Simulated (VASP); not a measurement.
# AlPt (P2_13) in VASP: notebook, part 3 of 3

VASP 6.6.1. The steps go on from the part before.

**5. Relaxation of cell and atoms, PBE, target pressure 30 GPa, at which the enthalpy is minimised**

File INCAR:

```
SYSTEM = AlPt
  ALGO = Normal
  EDIFF = 1E-6
  EDIFFG = -0.01
  ENCUT = 600
  GGA = PE
  IBRION = 2
  ISIF = 3
  ISMEAR = -1
  LASPH = .TRUE.
  LCHARG = .FALSE.
  LREAL = .FALSE.
  LWAVE = .FALSE.
  NELM = 60
  NSW = 40
  PREC = Accurate
  PSTRESS = 300
  SIGMA = 0.05
```

File KPOINTS:

```
k-points
0
G
  5 5 5
  0 0 0
```

File POSCAR:

```
AlPt
1.0
    4.8789320700      0.0000000000      0.0000000000
    0.0000000000      4.8789320700      0.0000000000
    0.0000000000      0.0000000000      4.8789320700
Pt Al
4 4
Direct
    0.8449369400      0.6550630600      0.3449369400
    0.6550630600      0.3449369400      0.8449369400
    0.3449369400      0.8449369400      0.6550630600
    0.1550630600      0.1550630600      0.1550630600
    0.1559679000      0.3440321000      0.6559679000
    0.3440321000      0.6559679000      0.1559679000
    0.6559679000      0.1559679000      0.3440321000
    0.8440321000      0.8440321000      0.8440321000
```

Potentials or basis: VASP PAW PBE potentials, release 64 (Pt, Al).

On the command line:

```sh
$ cat potpaw_PBE.64/Pt/POTCAR potpaw_PBE.64/Al/POTCAR > POTCAR
$ mpirun -np 1 vasp_std > vasp.out
```

OUTCAR:

```text
SYSTEM = AlPt
   EDIFF = 1E-6
   EDIFFG = -0.01
   ENCUT = 600
   GGA = PE
   IBRION = 2
   ISIF = 3
   ISMEAR = -1
   LASPH = .TRUE.
   LREAL = .FALSE.
   NELM = 60
   NSW = 40
   PREC = Accurate
   PSTRESS = 300

 ion  position               nearest neighbor table
   1  0.845  0.655  0.345-   6 2.60   7 2.60   8 2.60   7 2.61   8 2.61   6 2.61   5 2.63   2 3.02
                             2 3.02   3 3.02   4 3.02   3 3.02   4 3.02
   2  0.655  0.345  0.845-   5 2.60   7 2.60   8 2.60   5 2.61   7 2.61   8 2.61   6 2.63   1 3.02
                             1 3.02   3 3.02   3 3.02   4 3.02   4 3.02
   3  0.345  0.845  0.655-   5 2.60   6 2.60   8 2.60   6 2.61   5 2.61   8 2.61   7 2.63   1 3.02
                             4 3.02   2 3.02   2 3.02   1 3.02   4 3.02
   4  0.155  0.155  0.155-   5 2.60   6 2.60   7 2.60   7 2.61   6 2.61   5 2.61   8 2.63   2 3.02
                             3 3.02   1 3.02   3 3.02   1 3.02   2 3.02
   5  0.156  0.344  0.656-   2 2.60   3 2.60   4 2.60   3 2.61   4 2.61   2 2.61   1 2.63   8 3.02
                             6 3.02   6 3.02   8 3.02   7 3.02   7 3.02
   6  0.344  0.656  0.156-   1 2.60   3 2.60   4 2.60   1 2.61   3 2.61   4 2.61   2 2.63   8 3.02
                             5 3.02   5 3.02   7 3.02   7 3.02   8 3.02
   7  0.656  0.156  0.344-   1 2.60   2 2.60   4 2.60   2 2.61   1 2.61   4 2.61   3 2.63   8 3.02
                             8 3.02   5 3.02   6 3.02   6 3.02   5 3.02
   8  0.844  0.844  0.844-   1 2.60   2 2.60   3 2.60   3 2.61   2 2.61   1 2.61   4 2.63   5 3.02
                             6 3.02   7 3.02   7 3.02   5 3.02   6 3.02

  LATTYP: Found a simple cubic cell.
 ALAT       =     4.8789320700

  Lattice vectors:

 A1 = (   4.8789320700,   0.0000000000,   0.0000000000)
 A2 = (   0.0000000000,   4.8789320700,   0.0000000000)
 A3 = (   0.0000000000,   0.0000000000,   4.8789320700)

Analysis of symmetry for initial positions (statically):
=====================================================================
 Subroutine PRICEL returns:
 Original cell was already a primitive cell.

 Routine SETGRP: Setting up the symmetry group for a
 simple cubic supercell.

 Subroutine GETGRP returns: Found 12 space group operations
 (whereof  3 operations were pure point group operations)
 out of a pool of 48 trial point group operations.

The static configuration has the point symmetry C_3 .
 The point group associated with its full space group is T   .

Analysis of symmetry for dynamics (positions and initial velocities):
=====================================================================
 Subroutine PRICEL returns:
 Original cell was already a primitive cell.

 Routine SETGRP: Setting up the symmetry group for a
 simple cubic supercell.

 Subroutine GETGRP returns: Found 12 space group operations
 (whereof  3 operations were pure point group operations)
 out of a pool of 48 trial point group operations.

The dynamic configuration has the point symmetry C_3 .
 The point group associated with its full space group is T   .

 Subroutine INISYM returns: Found 12 space group operations
 (whereof  3 operations are pure point group operations),
 and found     1 'primitive' translations

----------------------------------------------------------------------------------------

                                     Primitive cell

  volume of cell :     116.1380

  direct lattice vectors                    reciprocal lattice vectors
     4.878932070  0.000000000  0.000000000     0.204962886  0.000000000  0.000000000
     0.000000000  4.878932070  0.000000000     0.000000000  0.204962886  0.000000000
     0.000000000  0.000000000  4.878932070     0.000000000  0.000000000  0.204962886

  length of vectors
[... 46 lines left out ...]

 Found     11 irreducible k-points:

 Following reciprocal coordinates:
            Coordinates               Weight
  0.000000  0.000000  0.000000      1.000000
  0.200000  0.000000  0.000000      6.000000
  0.400000  0.000000  0.000000      6.000000
  0.200000  0.200000  0.000000     12.000000
  0.400000  0.200000  0.000000     12.000000
 -0.200000  0.400000  0.000000     12.000000
  0.400000  0.400000  0.000000     12.000000
  0.200000  0.200000  0.200000      8.000000
  0.400000  0.200000  0.200000     24.000000
  0.400000  0.400000  0.200000     24.000000
  0.400000  0.400000  0.400000      8.000000
   k-points           NKPTS =     11   k-points in BZ     NKDIM =     11   number of bands    NBANDS=     31
   number of dos      NEDOS =    301   number of ions     NIONS =      8
   total plane-waves  NPLWV =  64000
   dimension x,y,z NGX =    40 NGY =   40 NGZ =   40
   dimension x,y,z NGXF=    80 NGYF=   80 NGZF=   80
   ions per type =               4   4
   NGX,Y,Z   is equivalent  to a cutoff of  13.63, 13.63, 13.63 a.u.
   NGXF,Y,Z  is equivalent  to a cutoff of  27.26, 27.26, 27.26 a.u.
 SYSTEM =  AlPt
   PREC   = accura    normal or accurate (medium, high low for compatibility)
   ISTART =      0    job   : 0-new  1-cont  2-samecut
   ICHARG =      2    charge: 1-file 2-atom 10-const
   ISPIN  =      1    spin polarized calculation?
   LNONCOLLINEAR =      F non collinear calculations
   LSORBIT =      F    spin-orbit coupling
   LASPH  =      T    aspherical Exc in radial PAW
   ENCUT  =  600.0 eV  44.10 Ry    6.64 a.u.   9.74  9.74  9.74*2*pi/ulx,y,z
   NELM   =     60;   NELMIN=  2; NELMDL= -5     # of ELM steps
   EDIFF  = 0.1E-05   stopping-criterion for ELM
   LREAL  =      F    real-space projection
   EDIFFG = -.1E-01   stopping-criterion for IOM
   NSW    =     40    number of steps for IOM
   IBRION =      2    ionic relax: 0-MD 1-quasi-New 2-CG
   NFREE  =      1    steps in history (QN), initial steepest desc. (CG)
   ISIF   =      3    stress and relaxation
   ISYM   =      2    0-nonsym 1-usesym 2-fastsym
   POTIM  = 0.5000    time-step for ionic-motion
   TEBEG  =    0.0;   TEEND  =   0.0 temperature during run
   PSTRESS=  300.0 pullay stress
   NELECT =      52.0000    total number of electrons
   NUPDOWN=      -1.0000    fix difference up-down
   EMIN   =  10.00;   EMAX   =-10.00  energy-range for DOS
   EFERMI =   0.00;   METHOD = LEGACY
   ISMEAR =    -1;   SIGMA  =   0.05  broadening in eV -4-tet -1-fermi 0-gaus
   EFERMI_NEDOS =   21; number of points for ismear=-14 and -15
   IALGO  =     38    algorithm
   IMIX   =      4    mixing-type and parameters
     AMIX     =   0.40;   BMIX     =  1.00
     AMIX_MAG =   1.60;   BMIX_MAG =  1.00
  volume/ion in A,a.u.               =      14.52        97.97
  Fermi-wavevector in a.u.,A,eV,Ry     =   1.252423  2.366737 21.341614  1.568564
  Thomas-Fermi vector in A             =   2.386324
   LORBIT       =      0    0 simple, 1 ext, 2 COOP (PROOUT), +10 PAW based schemes
   GGA     = PE    functional components
   LHFCALC =     F    Hartree Fock is set to
   AEXX    =    0.0000 exact exchange contribution
   IVDW    =     0    specifies the selected vdW correction
   LEPSILON=     F    determine dielectric tensor
   LRPA    =     F    only Hartree local field effects (RPA)
 conjugate gradient relaxation of ions
 non-spin polarized calculation
  energy-cutoff  :      600.00
  volume of cell :      116.14
 maximum number of plane-waves:      3887
 NGX is ok and might be reduce to    40
   NGX = 19   NGY = 19   NGZ = 19

--------------------------------------- Ionic step        1  -------------------------------------------

 number of electron      52.0000008 magnetization

 Free energy of the ion-electron system (eV)
  ---------------------------------------------------
  ext. energy  EPLUGINS =         0.00000000
  ---------------------------------------------------
  free energy    TOTEN  =       -47.66422960 eV

  energy without entropy =      -47.65273470  energy(sigma->0) =      -47.65848215

------------------------ aborting loop because EDIFF is reached ----------------------------------------

  FORCE on cell =-STRESS in cart. coord.  units (eV):
  Direction    XX          YY          ZZ          XY          YZ          ZX
  --------------------------------------------------------------------------------------
  -------------------------------------------------------------------------------------
  Total        3.1663117      3.1663117      3.1663117     -0.0000000      0.0000000      0.0000000
  in kB       43.6807348     43.6807348     43.6807348     -0.0000000      0.0000000      0.0000000
  external PRESSURE =    -256.3192652 kB  Pullay stress =     300.0000000 kB
[... 295 lines left out ...]
--------------------------------------- Ionic step        8  -------------------------------------------

 number of electron      51.9999997 magnetization

 Free energy of the ion-electron system (eV)
  ---------------------------------------------------
  ext. energy  EPLUGINS =         0.00000000
  ---------------------------------------------------
  free energy    TOTEN  =       -46.57136890 eV

  energy without entropy =      -46.56158162  energy(sigma->0) =      -46.56647526

 E-fermi :  12.1265     XC(G=0): -12.6669

 val. band max:       11.9935116221   @ k =   0.2000   0.2000   0.2000
 cond. band min:      12.1640374820   @ k =   0.4000   0.4000   0.0000
 fundamental gap:      0.1705258598
 Fermi energy:        12.1264770243

 k-point     1 :       0.0000    0.0000    0.0000
  band No.  band energies     occupation
      1      -0.0199      2.00000
      2       4.4910      2.00000
      3       4.4910      2.00000
      4       4.4910      2.00000
      5       5.9941      2.00000
      6       5.9941      2.00000
[... 402 lines left out ...]
  energy  without entropy=      -46.5615816196  energy(sigma->0) =      -46.56647526

  enthalpy is  TOTEN    =       -26.8716708052 eV   P V=       19.6996980927

 reached required accuracy - stopping structural energy minimisation
```

It took 8 min on 1 thread of AMD EPYC, shared host; peak memory 0.23 GiB.

Results:

| Item | Value |
| --- | --- |
| Free energy | -46.5714 eV |
| Relaxed volume | 13.15 Å³/atom |
| Relaxed cell | a = 4.721 Å, b = 4.721 Å, c = 4.721 Å, α = 90.00°, β = 90.00°, γ = 90.00° |
| Space group after relaxing (to 0.05 Å) | P2_13 (No. 198) |
| Energy change on relaxing (the enthalpy is what falls) | +136.6 meV/atom |
| Ionic steps | 8 |
| Pressure after relaxing | 30.0 GPa |
| Largest force after relaxing | 0.006 eV/Å |
| Band gap on the k mesh | none (metal or under the smearing width) |

Forces in eV/Å, atoms in the order of the input:
```
Pt   0.003 -0.003  0.003
Pt  -0.003  0.003  0.003
Pt   0.003  0.003 -0.003
Pt  -0.003 -0.003 -0.003
Al   0.000  0.000  0.000
Al   0.000  0.000  0.000
Al   0.000  0.000  0.000
Al   0.000  0.000  0.000
```

The path:
| step | energy change (eV) | largest force (eV/Å) | pressure (GPa) | volume (Å³) |
| --- | --- | --- | --- | --- |
| 1 | 0.0000 | 0.0250 | 4.37 | 116.14 |
| 2 | 13.9263 | 0.5599 | 169.92 | 81.31 |
| 3 | 0.9143 | 0.1189 | 27.02 | 106.23 |
| 4 | 1.0429 | 0.1272 | 29.17 | 105.49 |
| 5 | 1.0943 | 0.1304 | 30.00 | 105.21 |
| 6 | 1.0946 | 0.0575 | 30.01 | 105.20 |
| 7 | 1.0961 | 0.0128 | 30.01 | 105.19 |
| 8 | 1.0929 | 0.0060 | 29.96 | 105.21 |

Final structure:
```
CELL_PARAMETERS angstrom
4.72081 0.00000 0.00000
0.00000 4.72081 0.00000
0.00000 0.00000 4.72081
ATOMIC_POSITIONS crystal
Pt 0.84508 0.65492 0.34508
Pt 0.65492 0.34508 0.84508
Pt 0.34508 0.84508 0.65492
Pt 0.15492 0.15492 0.15492
Al 0.15475 0.34525 0.65475
Al 0.34525 0.65475 0.15475
Al 0.65475 0.15475 0.34525
Al 0.84525 0.84525 0.84525
```

Levels at points of the mesh, in eV from the Fermi level:
```tsv
k point	band 22	band 23	band 24	band 25	band 26	band 27	band 28	band 29	band 30	band 31
(0.00, 0.00, 0.00)	-1.94	-1.94	-1.94	-0.21	-0.21	-0.21	4.58	4.58	4.58	4.72
```

Caveat: the cell is relaxed towards a set pressure, so the enthalpy falls and the energy may rise. Spin-orbit coupling is left out, which matters for the levels of Pt.

**6. The runs side by side**

```csv
cell,target pressure,gap on the mesh (eV),pressure (GPa),largest force (eV/Å)
relaxed to 5 GPa,5 GPa,none,5.0,-
relaxed to 10 GPa,10 GPa,none,10.0,0.01
relaxed to 20 GPa,20 GPa,none,20.0,0.01
relaxed to 30 GPa,30 GPa,none,30.0,0.01
```

Alike in all rows: task relaxation of cell and atoms; level PBE; potentials or basis VASP PAW PBE potentials, release 64 (Pt, Al); no spin polarisation; k mesh 5 × 5 × 5; cutoff (eV) 600; smearing fermi-dirac 0.05 eV.

Caveats: the cell is relaxed towards a set pressure, so the enthalpy falls and the energy may rise.

Total energies depend on the potentials used, so only differences within one code and one set of settings carry meaning.
